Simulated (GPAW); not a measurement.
# ZrSeS (P3m1) in GPAW: further runs, part 2 of 2

GPAW 26.7.0. Earlier steps stand in the parts before.

### Step 4. G0W0 quasiparticle levels, PBE

This run uses another cell than the first one, of 26.32 Å³/atom, 1.040 times its volume.

run.py

```python
import json
import numpy as np
from ase import Atoms
from ase.dft.bandgap import bandgap
from ase.io import write
from gpaw import GPAW, PW
from gpaw.response.g0w0 import G0W0

atoms = Atoms(['Zr', 'Se', 'S'],
              cell=[[3.7993719119, 0.0, 0.0],
                    [-1.8996859559, 3.290352594, 0.0],
                    [0.0, 0.0, 6.3168674201]],
              scaled_positions=[[0.0, 0.0, 0.01250955],
                                [0.6666666667, 0.3333333333, 0.75337843],
                                [0.3333333333, 0.6666666667, 0.23411203]],
              pbc=True)

calc = GPAW(mode=PW(400),
            xc='PBE',
            kpts={'size': (3, 3, 2), 'gamma': True},
            occupations={'name': 'fermi-dirac', 'width': 0.001},
            nbands=24,
            convergence={'density': 1e-06},
            maxiter=150,
            txt='gpaw.txt')
atoms.calc = calc
energy = atoms.get_potential_energy()
calc.write('gs.gpw')
write('result.traj', atoms)
print(f'Energy: {energy:.6f} eV')
print('Fermi level:', round(calc.get_fermi_level(), 4), 'eV')
print(f'Gap: {bandgap(calc)[0]:.4f} eV, direct: {bandgap(calc, direct=True)[0]:.4f} eV')

calc.diagonalize_full_hamiltonian(nbands=176)
calc.write('full.gpw', mode='all')

ibz = calc.get_ibz_k_points()
gap, vbm, cbm = bandgap(calc, output=None)
gap, direct, _ = bandgap(calc, direct=True, output=None)
gamma = int(np.abs(ibz).sum(1).argmin())
kpts = sorted({gamma, vbm[1], cbm[1], direct[1]})
gw = G0W0(calc='full.gpw',
          filename='gw',
          ecut=97.4,
          ecut_extrapolation=True,
          relbands=(-2, 2),
          kpts=kpts,
          integrate_gamma='WS',
          ppa=True)
gw.calculate()
results = {mode: {key: np.asarray(r[key]).tolist() for key in ['f', 'eps', 'vxc', 'exx', 'sigma', 'Z', 'qp', 'sigma_eskn']}
           for mode, r in gw.all_results.items()}
json.dump({'kpts': ibz[kpts].tolist(), 'results': results}, open('gw.json', 'w'))
for mode, r in results.items():
    f, qp = np.array(r['f']), np.array(r['qp'])
    print(mode, 'quasiparticle energies (eV):')
    print(qp.round(3))
    print(mode, 'gap:', round(qp[f < 0.5].min() - qp[f > 0.5].max(), 4), 'eV')
```

Potentials or basis: GPAW PAW data sets (gpaw-data 1.2.1), pw.

The run is started by

```console
OMP_NUM_THREADS=1 python run.py
```

gpaw.txt:

```text
__  _  _
 | _ |_)|_||  |
 |__||  | ||/\| - 26.7.0

Input parameters:
  mode=PW(ecut=400.0),
  convergence={'density': 1e-06},
  kpts=MonkhorstPack(size=(3, 3, 2), gamma=True),
  maxiter=150,
  nbands=24,
  occupations=Occupations(name='fermi-dirac', width=0.001),
  xc=XC(name='PBE')

Diagonalizing LCAO Hamiltonian
Converting LCAO to pw mode

            Se

        S

       Zr

Atoms  # Å, Bohr magnetons
|   | symbol |         x |        y |        z |    initial magnetic moments |
|---|--------|-----------|----------|----------|-----------------------------|
| 0 |     Zr |  0.000000 | 0.000000 | 0.079021 | ( 0.0000,  0.0000,  0.0000) |
| 1 |     Se |  1.899686 | 1.096784 | 4.758992 | ( 0.0000,  0.0000,  0.0000) |
| 2 |      S | -0.000000 | 2.193568 | 1.478855 | ( 0.0000,  0.0000,  0.0000) |

Unit cell  # Å
| periodic |         x |        y |        z |  lengths |     angles |
|----------|-----------|----------|----------|----------|------------|
|      yes |  3.799372 | 0.000000 | 0.000000 | 3.799372 |  90.000000 |
|      yes | -1.899686 | 3.290353 | 0.000000 | 3.799372 |  90.000000 |
|      yes |  0.000000 | 0.000000 | 6.316867 | 6.316867 | 120.000000 |

Number of symmetries: 6
Symmetry operations  # r_c * U_cc + t_c -> r_c
|   | kind |            matrix            |
|---|------|------------------------------|
| 0 |  σ   |  1, 1, 0,  0,-1, 0,  0, 0, 1 |
| 1 |  E   |  1, 0, 0,  0, 1, 0,  0, 0, 1 |
| 2 |  C3  |  0, 1, 0, -1,-1, 0,  0, 0, 1 |
| 3 |  σ   |  0,-1, 0, -1, 0, 0,  0, 0, 1 |
| 4 |  σ   | -1, 0, 0,  1, 1, 0,  0, 0, 1 |
| 5 |  C3  | -1,-1, 0,  1, 0, 0,  0, 0, 1 |

BZ-sampling:
  Number of BZ points: 18
  Number of IBZ points: 6

  Monkhorst-Pack size: [3, 3, 2]
  Monkhorst-Pack shift: [0.0, 0.0, 0.25]

K-points  # in reciprocal-cell coordinates
|   |                                coordinates |     weight |
|---|--------------------------------------------|------------|
| 0 | (  0.00000000,   0.00000000,   0.00000000) | 0.05555556 |
| 1 | (  0.00000000,   0.00000000,   0.50000000) | 0.05555556 |
| 2 | (  0.33333333,   0.00000000,   0.00000000) | 0.33333333 |
| 3 | (  0.33333333,   0.00000000,   0.50000000) | 0.33333333 |
| 4 | (  0.33333333,   0.33333333,   0.00000000) | 0.11111111 |
| 5 | (  0.33333333,   0.33333333,   0.50000000) | 0.11111111 |

Plane wave coefficients: 1472
Cutoff: 400.0 eV

Spin-components: 1 (collinear spins)
Bands:           24
Projectors:      16
Spin-degeneracy: 2
Datatype:        complex128

Parallelization:
  kpt:    1
  domain: 1
  band:   1

Density:
  Valence electrons: 24.0
  Components: 1
  Grid points: [18 18 30]
  Charge: 0.0  # |e|

Potential:
  Grid points: [18 18 30]

species:
  Zr:
    name:    Zirconium
    Z:       40.0
    valence: 12
    core:    28
    charge:  0.0  # [|e|]
    compensation charges:
      type: gauss
      rc: 0.40  # [Å]
      lmax: 2
    cutoffs:
      filter: 2.39  # [Å]
      core: 1.59  # [Å]
    projectors
    | kind |    occ | energy [eV] | rcut [Å] |
    |------|--------|-------------|----------|
    |   4s |  2.000 |     -54.478 |    1.323 |
    |   5s |  2.000 |      -4.438 |    1.323 |
    |   4p |  6.000 |     -32.467 |    1.334 |
    |   5p |  0.000 |      -1.470 |    1.334 |
    |   4d |  2.000 |      -3.600 |    1.244 |
    |    d |        |      23.611 |    1.244 |

    Using partial waves for Zr as LCAO basis

  Se:
    name:    Selenium
    Z:       34.0
    valence: 6
    core:    28
    charge:  0.0  # [|e|]
    compensation charges:
      type: gauss
      rc: 0.27  # [Å]
      lmax: 2
    cutoffs:
      filter: 1.77  # [Å]
      core: 2.67  # [Å]
    projectors
    | kind |    occ | energy [eV] | rcut [Å] |
    |------|--------|-------------|----------|
    |   4s |  2.000 |     -17.277 |    0.847 |
    |   4p |  4.000 |      -6.512 |    1.005 |
    |    s |        |       9.935 |    0.847 |
    |    p |        |      20.699 |    1.005 |
    |    d |        |       0.000 |    0.847 |

    Using partial waves for Se as LCAO basis

  S:
    name:    Sulfur
    Z:       16.0
    valence: 6
    core:    10
    charge:  0.0  # [|e|]
    compensation charges:
      type: gauss
      rc: 0.24  # [Å]
      lmax: 2
    cutoffs:
      filter: 1.77  # [Å]
      core: 1.66  # [Å]
    projectors
    | kind |    occ | energy [eV] | rcut [Å] |
    |------|--------|-------------|----------|
    |   3s |  2.000 |     -17.254 |    0.974 |
    |   3p |  4.000 |      -7.008 |    0.979 |
    |    s |        |       9.957 |    0.974 |
    |    p |        |      20.203 |    0.979 |
    |    d |        |       0.000 |    0.900 |

    Using partial waves for S as LCAO basis

Reference energy: -174854.723263  # eV

eigensolver:
  PPCG
  Converge bands: occupied
  niter=2

density mixing:
  MSR1-Mixer
  Pratt-step length: 0.05
  Maximum mixing coefficient: 0.75
  Old densities: 10
  SVD Regularization: 0.005
  Good broyden scale: 1.0
  Trust region scale: 1.0
  Backstep threshold: 4.0
  History deletion threshold: 6.0
  Fourier metric: weight=20.0, sigma=0.015

occupation numbers:
  Fermi-Dirac:
    width: 0.0010  # eV

poisson solver:
  ecut: 3200.0  # eV

xc functional:
  name: PBE with 2 nearest neighbor stencil

convergence criteria:
- Maximum integral of absolute [dens]ity change: 1e-06 electrons / valence electron
- Maximum [total energy] change in last 3 cyles: 0.0005 eV / valence electron
- Maximum integral of absolute [eigenst]ate change: 4e-08 eV^2 / valence electron
maximum number of iterations: 150

SCF iterations
|iter     | |      energy | eigst |  dens |
|---------|-|-------------|-------|-------|
|iter:   1| |  -19.794494 | +0.01 |       |
|iter:   2| |  -19.616738 | -1.77 | -1.02 |
|iter:   3| |  -19.089870 | -1.30 | -1.07 |
|iter:   4| |  -19.092433 | -2.43 | -1.55 |
|iter:   5| |  -19.096364c| -3.00 | -1.85 |
|iter:   6| |  -19.091771c| -3.35 | -2.01 |
|iter:   7| |  -19.091737c| -4.64 | -3.04 |
|iter:   8| |  -19.091732c| -5.93 | -3.35 |
|iter:   9| |  -19.091733c| -7.02 | -3.79 |
|iter:  10| |  -19.091733c| -7.50c| -4.57 |
|iter:  11| |  -19.091733c| -8.06c| -5.32 |
|iter:  12| |  -19.091733c| -8.42c| -5.85 |
|iter:  13| |  -19.091733c| -8.81c| -6.47c|

Converged in 13 steps
Energy contributions relative to reference atoms: (reference = -174854.723263)

Energy contributions:
  Kinetic:          15.952048
  Coulomb:         -19.486605
  Zero:              0.127602
  External:          0.000000
  Xc:              -15.684779
  Entropy:          -0.000000
  Spinorbit:         0.000000
  ----------------------------
  Free energy:     -19.091733
  Extrapolated:    -19.091733

dipole moment: (-6.447053, -12.289710, -21.122005)  # |e|*Ang

Fermi level: 5.160
Eigenvalues  # (at kpt = [0.000, 0.000, 0.000])
| band index |      eig [eV] | occ [0-2] |
|------------|---------------|-----------|
|          0 |       -44.984 |     2.000 |
|        ... |               |           |
|          4 |        -8.147 |     2.000 |
|          5 |        -7.002 |     2.000 |
|          6 |         0.308 |     2.000 |
|          7 |         1.771 |     2.000 |
|          8 |         1.771 |     2.000 |
|          9 |         4.360 |     2.000 |
[... 8 lines left out ...]
|         18 |        10.047 |     0.000 |
|         19 |        13.700 |     0.000 |
|        ... |               |           |
|         23 |        17.428 |     0.000 |

Gap: 0.832 eV
Transition (v -> c):
  (s=0, k=0, n=11, [0.00, 0.00, 0.00]) -> (s=0, k=3, n=12, [0.33, 0.00, 0.50])
Direct/indirect transitions are different
Direct gap: 1.184 eV
Transition at: (s=0, k=0, n=11, [0.00, 0.00, 0.00])
# Writing to gs.gpw (mode='')

Matrix size: 1472x1472
# Writing to full.gpw (mode='all')
```

These settings aren't checked as converged: the numbers below hold their error.

Results:

| Quantity | Value |
| --- | --- |
| Free energy | -19.0917 eV |
| Band gap on the k mesh, mean-field level | 0.83 eV, indirect (least direct gap 1.18 eV) |
| Quasiparticle gap | 1.93 eV |
| Least direct quasiparticle gap | 2.49 eV |

Caveat: the k mesh is coarse (spacing up to 0.64 Å⁻¹), so the values aren't converged; the quasiparticle gap is taken among the few k points that were corrected; the long-wavelength limit can be off by several per cent where d states take part; an odd mesh through Γ misses points on the zone boundary, where band edges often lie; this functional lacks dispersion, which binds the layers, so the pressure and a relaxed spacing across them are unreliable.

### Step 5. G0W0 quasiparticle levels, PBE

This run uses another cell than the first one, of 26.83 Å³/atom, 1.060 times its volume.

run.py, as its differences from that of step 4:

```diff
@@ -9,5 +9,5 @@
 atoms = Atoms(['Zr', 'Se', 'S'],
-              cell=[[3.7993719119, 0.0, 0.0],
-                    [-1.8996859559, 3.290352594, 0.0],
-                    [0.0, 0.0, 6.3168674201]],
+              cell=[[3.8235723854, 0.0, 0.0],
+                    [-1.9117861927, 3.3113108189, 0.0],
+                    [0.0, 0.0, 6.3571033292]],
               scaled_positions=[[0.0, 0.0, 0.01250955],
@@ -43,3 +43,3 @@
           filename='gw',
-          ecut=97.4,
+          ecut=96.2,
           ecut_extrapolation=True,
```

Potentials or basis: GPAW PAW data sets (gpaw-data 1.2.1), pw.

The run is started by

```console
OMP_NUM_THREADS=1 python run.py
```

gpaw.txt:

```text
__  _  _
 | _ |_)|_||  |
 |__||  | ||/\| - 26.7.0

Input parameters:
  mode=PW(ecut=400.0),
  convergence={'density': 1e-06},
  kpts=MonkhorstPack(size=(3, 3, 2), gamma=True),
  maxiter=150,
  nbands=24,
  occupations=Occupations(name='fermi-dirac', width=0.001),
  xc=XC(name='PBE')

Diagonalizing LCAO Hamiltonian
Converting LCAO to pw mode

             Se

         S

       Zr

Atoms  # Å, Bohr magnetons
|   | symbol |         x |        y |        z |    initial magnetic moments |
|---|--------|-----------|----------|----------|-----------------------------|
| 0 |     Zr |  0.000000 | 0.000000 | 0.079525 | ( 0.0000,  0.0000,  0.0000) |
| 1 |     Se |  1.911786 | 1.103770 | 4.789305 | ( 0.0000,  0.0000,  0.0000) |
| 2 |      S | -0.000000 | 2.207541 | 1.488274 | ( 0.0000,  0.0000,  0.0000) |

Unit cell  # Å
| periodic |         x |        y |        z |  lengths |     angles |
|----------|-----------|----------|----------|----------|------------|
|      yes |  3.823572 | 0.000000 | 0.000000 | 3.823572 |  90.000000 |
|      yes | -1.911786 | 3.311311 | 0.000000 | 3.823572 |  90.000000 |
|      yes |  0.000000 | 0.000000 | 6.357103 | 6.357103 | 120.000000 |

Number of symmetries: 6
Symmetry operations  # r_c * U_cc + t_c -> r_c
|   | kind |            matrix            |
|---|------|------------------------------|
| 0 |  σ   |  1, 1, 0,  0,-1, 0,  0, 0, 1 |
| 1 |  E   |  1, 0, 0,  0, 1, 0,  0, 0, 1 |
| 2 |  C3  |  0, 1, 0, -1,-1, 0,  0, 0, 1 |
| 3 |  σ   |  0,-1, 0, -1, 0, 0,  0, 0, 1 |
| 4 |  σ   | -1, 0, 0,  1, 1, 0,  0, 0, 1 |
| 5 |  C3  | -1,-1, 0,  1, 0, 0,  0, 0, 1 |

BZ-sampling:
  Number of BZ points: 18
  Number of IBZ points: 6

  Monkhorst-Pack size: [3, 3, 2]
  Monkhorst-Pack shift: [0.0, 0.0, 0.25]

K-points  # in reciprocal-cell coordinates
|   |                                coordinates |     weight |
|---|--------------------------------------------|------------|
| 0 | (  0.00000000,   0.00000000,   0.00000000) | 0.05555556 |
| 1 | (  0.00000000,   0.00000000,   0.50000000) | 0.05555556 |
| 2 | (  0.33333333,   0.00000000,   0.00000000) | 0.33333333 |
| 3 | (  0.33333333,   0.00000000,   0.50000000) | 0.33333333 |
| 4 | (  0.33333333,   0.33333333,   0.00000000) | 0.11111111 |
| 5 | (  0.33333333,   0.33333333,   0.50000000) | 0.11111111 |

Plane wave coefficients: 1473
Cutoff: 400.0 eV

Spin-components: 1 (collinear spins)
Bands:           24
Projectors:      16
Spin-degeneracy: 2
Datatype:        complex128

Parallelization:
  kpt:    1
  domain: 1
  band:   1

Density:
[... 55 lines left out ...]

    Using partial waves for Se as LCAO basis

  S:
    name:    Sulfur
    Z:       16.0
    valence: 6
    core:    10
    charge:  0.0  # [|e|]
    compensation charges:
      type: gauss
      rc: 0.24  # [Å]
      lmax: 2
    cutoffs:
      filter: 1.77  # [Å]
      core: 1.66  # [Å]
    projectors
    | kind |    occ | energy [eV] | rcut [Å] |
    |------|--------|-------------|----------|
    |   3s |  2.000 |     -17.254 |    0.974 |
    |   3p |  4.000 |      -7.008 |    0.979 |
    |    s |        |       9.957 |    0.974 |
    |    p |        |      20.203 |    0.979 |
    |    d |        |       0.000 |    0.900 |

    Using partial waves for S as LCAO basis

Reference energy: -174854.723263  # eV

eigensolver:
  PPCG
  Converge bands: occupied
  niter=2

density mixing:
  MSR1-Mixer
  Pratt-step length: 0.05
  Maximum mixing coefficient: 0.75
  Old densities: 10
  SVD Regularization: 0.005
  Good broyden scale: 1.0
  Trust region scale: 1.0
  Backstep threshold: 4.0
  History deletion threshold: 6.0
  Fourier metric: weight=20.0, sigma=0.015

occupation numbers:
  Fermi-Dirac:
    width: 0.0010  # eV

poisson solver:
  ecut: 3200.0  # eV

xc functional:
  name: PBE with 2 nearest neighbor stencil

convergence criteria:
- Maximum integral of absolute [dens]ity change: 1e-06 electrons / valence electron
- Maximum [total energy] change in last 3 cyles: 0.0005 eV / valence electron
- Maximum integral of absolute [eigenst]ate change: 4e-08 eV^2 / valence electron
maximum number of iterations: 150

SCF iterations
|iter     | |      energy | eigst |  dens |
|---------|-|-------------|-------|-------|
|iter:   1| |  -19.797316 | -0.06 |       |
|iter:   2| |  -19.606094 | -1.78 | -1.02 |
|iter:   3| |  -19.061261 | -1.30 | -1.07 |
|iter:   4| |  -19.066036 | -2.51 | -1.55 |
|iter:   5| |  -19.073509 | -3.06 | -1.86 |
|iter:   6| |  -19.067410c| -3.34 | -2.02 |
|iter:   7| |  -19.067398c| -4.62 | -3.07 |
|iter:   8| |  -19.067391c| -5.92 | -3.37 |
|iter:   9| |  -19.067392c| -6.99 | -3.79 |
|iter:  10| |  -19.067392c| -7.46c| -4.54 |
|iter:  11| |  -19.067392c| -8.03c| -5.31 |
|iter:  12| |  -19.067392c| -8.39c| -5.84 |
|iter:  13| |  -19.067392c| -8.78c| -6.46c|

Converged in 13 steps
Energy contributions relative to reference atoms: (reference = -174854.723263)

Energy contributions:
  Kinetic:          13.284138
  Coulomb:         -17.309774
  Zero:              0.130379
  External:          0.000000
  Xc:              -15.172135
  Entropy:          -0.000000
  Spinorbit:         0.000000
  ----------------------------
  Free energy:     -19.067392
  Extrapolated:    -19.067392

dipole moment: (-6.493404, -12.367596, -21.252167)  # |e|*Ang

Fermi level: 4.978
Eigenvalues  # (at kpt = [0.000, 0.000, 0.000])
| band index |      eig [eV] | occ [0-2] |
|------------|---------------|-----------|
|          0 |       -45.233 |     2.000 |
|        ... |               |           |
|          4 |        -8.255 |     2.000 |
|          5 |        -7.159 |     2.000 |
|          6 |         0.206 |     2.000 |
|          7 |         1.638 |     2.000 |
|          8 |         1.638 |     2.000 |
|          9 |         4.174 |     2.000 |
[... 8 lines left out ...]
|         18 |         9.824 |     0.000 |
|         19 |        13.468 |     0.000 |
|        ... |               |           |
|         23 |        17.087 |     0.000 |

Gap: 0.845 eV
Transition (v -> c):
  (s=0, k=0, n=11, [0.00, 0.00, 0.00]) -> (s=0, k=3, n=12, [0.33, 0.00, 0.50])
Direct/indirect transitions are different
Direct gap: 1.186 eV
Transition at: (s=0, k=0, n=11, [0.00, 0.00, 0.00])
# Writing to gs.gpw (mode='')

Matrix size: 1473x1473
# Writing to full.gpw (mode='all')
```

gw.w.txt:

```text
FrequencyGridDescriptor(from 0.000+0.000j to 0.000+27.211j eV, 2 points)
FrequencyGridDescriptor(from 0.000+0.000j to 0.000+27.211j eV, 2 points)

BZ k-points: Symmetries present (total): 6

18 k-points: 3 x 3 x 2 Monkhorst-Pack grid + [0.000000,0.000000,1/4]
6 k-points in the irreducible part of the Brillouin zone
       k-points in crystal coordinates                weights
[... 142 lines left out ...]
  12   0.000   5.545 -15.847 -10.048  -4.963  -0.295   0.772   6.191
  13   0.000   5.546 -15.846 -10.047  -4.963  -0.295   0.772   6.191

k-point 1 (3): (0.333, 0.000, 0.500)                GW
band       f     eps     vxc     exx   sigma  dsigma       Z      qp
                                                                   GW
  10   1.000   3.404 -14.926 -17.274   1.467  -0.299   0.770   2.726
  11   1.000   3.419 -14.636 -17.189   1.639  -0.305   0.766   2.718
  12   0.000   5.204 -14.663  -9.572  -4.524  -0.288   0.776   5.645
  13   0.000   6.802 -17.124 -10.814  -5.362  -0.314   0.761   7.524
```

These settings aren't checked as converged: the numbers below hold their error.

Results:

```yaml
Free_energy: -19.0674 eV
Band_gap_on_the_k_mesh_mean-field_level: 0.84 eV, indirect (least direct gap 1.19 eV)
Quasiparticle_gap: 1.95 eV
Least_direct_quasiparticle_gap: 2.50 eV
```

Caveat: the k mesh is coarse (spacing up to 0.63 Å⁻¹), so the values aren't converged; the quasiparticle gap is taken among the few k points that were corrected; the long-wavelength limit can be off by several per cent where d states take part; an odd mesh through Γ misses points on the zone boundary, where band edges often lie; this functional lacks dispersion, which binds the layers, so the pressure and a relaxed spacing across them are unreliable.
